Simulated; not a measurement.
Run, K$_{2}$Au$_{3}$

The input, for the program (plane waves, PAW):

```yaml
crystal:
  lattice:
    - [0.0, 5.607565, 0.0]
    - [4.92965, 0.0, 0.0]
    - [2.464825, 2.803783, -5.058073]
  atoms:
    - { symbol: Au, position: [0.0, 0.0, 0.0] }
    - { symbol: Au, position: [0.2536, 0.5, 0.0] }
    - { symbol: Au, position: [0.7464, 0.5, 0.0] }
    - { symbol: K, position: [0.697, 0.197, 0.606] }
    - { symbol: K, position: [0.303, 0.803, 0.394] }
  symmetry: { tolerance: 0.0003 }
kpoints:
  mp_grid: { grid: [6, 6, 6], shift: [0, 0, 0] }
  band_path:
    path:
      - [0.0, 0.0, 0.0]
      - [0.0, 0.0, -0.5]
      - [0.0, 0.38126685, -0.30936658]
      - [0.0, 0.61873315, 0.30936658]
      - [0.0, 0.0, 0.0]
      - [0.6536344, 0.0, 0.3268172]
      - [0.3463656, 0.0, -0.3268172]
      - [0.0, 0.0, -0.5]
      - [0.0, 0.0, 0.0]
      - [0.0, 0.5, 0.0]
      - [0.5, 0.5, 0.25]
    npoints: 6
magnetization:
  spin_polarized: false
scf:
  occupations: { method: gaussian, width: 0.0798 }
  lower_state_search: "off"
  max_iter: 200
hamiltonian:
  pseudopotentials: { kind: paw }
  xc: pbe
basis:
  ecutwfc: 420
  fft_grid_basis: typed
output:
  forces: true
  stress: true
  eigenvalues: true
  bader: true
  populations: true
  elf: true
  write_potential: true
  volumetric_format: npy
  dos:
    e_range: [-12, 8]
    de: 0.05
    projected: { site_lists: { Au: [Au], K: [K] } }
checkpoint:
  read: saved_state
```

The run starts from an earlier solution of this cell. 

Output (shortened):

```
Pseudopotentials: kind: paw
Pseudopotential: Au, paw, valence charge 19, recommended cutoff 420 eV (normal), Au.paw
Pseudopotential: K, paw, valence charge 9, recommended cutoff 420 eV (normal), K.paw
Functional definition: PBE
  exchange = pbe_x(kappa = kappa, mu = beta*pi^2/3)
  correlation = pbe_c(beta = beta)
Crystal: 5 atoms, lattice volume = 139.822 Å³
Basis set: ecut = 420 eV, 2753 PW (Γ), exchange–correlation on 80×72×90 points (8 copies of the dense FFT grid, shifted against one another)
Bands: 45, of which v1, the nominal top of the filled ones, is band 38 counted from 1 (37 counted from 0)
Symmetry: 8 space group operations
Space group: Immm (ITA 71), of the structure as read, at distance tolerance 1.6e-3 Å
k-points: 46 of 216
Initial density: read from a saved state, or passed on in memory by an earlier SCF of this step, an earlier step, the calling program or the single point that the run made first
Functional: x = pbe(κ = 0.804, μ = 0.2195), c = pbe(β = 0.0667)
SCF iter   1: F=—  Δρ=1.12e-3  dr2=1.86e-3
SCF iter   2: F=—  Δρ=5.49e-4  dr2=5.22e-4
SCF iter   3: F=—  Δρ=2.88e-4  dr2=1.52e-4
SCF iter   4: F=—  Δρ=5.97e-5  dr2=1.12e-5
SCF iter   5: F=—  Δρ=4.10e-5  dr2=2.83e-6
SCF iter   6: F=-42525.2728 eV  Δρ=7.26e-6  dr2=6.98e-8
Free energy (F): -42525.2728 eV
Harris-Foulkes:  -42525.2728 eV  (|F-HF|=8.28e-8)
Internal energy: -42525.2682 eV  (E = F + TS)
E sigma→0 (E₀):  -42525.2705 eV
Entropy (-TS):   -0.0046 eV (-0.911 meV/atom)
Fermi energy:    9.5497 eV
--- Per-component energies (eV) ---
  E_band       = -1356.7806
  E_kinetic    = 2325.3095
  E_local      = -10173.2409  (includes V_loc(G=0)·N_el)
  E_nonlocal   = 244.7505
  E_hartree    = 4272.9589
  E_xc         = -954.6958
  E_vxc        = -1155.4476  (∫ρ·V_xc dr)
  E_paw        = -30683.6254  (= ΣΔE_a)
  E_vpaw       = -1144.0711  (= ΣTr[D̂ρ^β])
  E_aug_tail   = 0.0043  (compensation charges beyond the density's cutoff)
  E_ewald      = -7556.7294
  E_smearing   = -0.0046  (= −TS)
--- Forces (eV/Å), atoms counted from 1 ---
  atom   1  Au     0.0000     0.0000     0.0000
  atom   2  Au     0.0000     0.0667     0.0000
  atom   3  Au     0.0000    -0.0667     0.0000
  atom   4  K      0.0000     0.0000    -0.0534
  atom   5  K      0.0000     0.0000     0.0534
--- Stress (GPa, compression-positive) ---
        0.1334       0.0000       0.0000
        0.0000      -0.0180       0.0000
        0.0000       0.0000       0.3269
  P = ⅓ Tr σ = 0.1475 GPa (1.475 kbar)
--- Bader charges: 5 sites ---
  site symbol  charge [e]  shift [e]
     0     Au     -0.4914     0.0000
     1     Au     -0.5050     0.0000
     2     Au     -0.5050     0.0000
     3      K      0.7507     0.0000
     4      K      0.7507     0.0000
```

Origin: a database entry at a rescaled volume.

Time and hardware: the run behind this (5 atoms in its input) took 77 s of wall time on one thread (processor not recorded). The program was a development build.
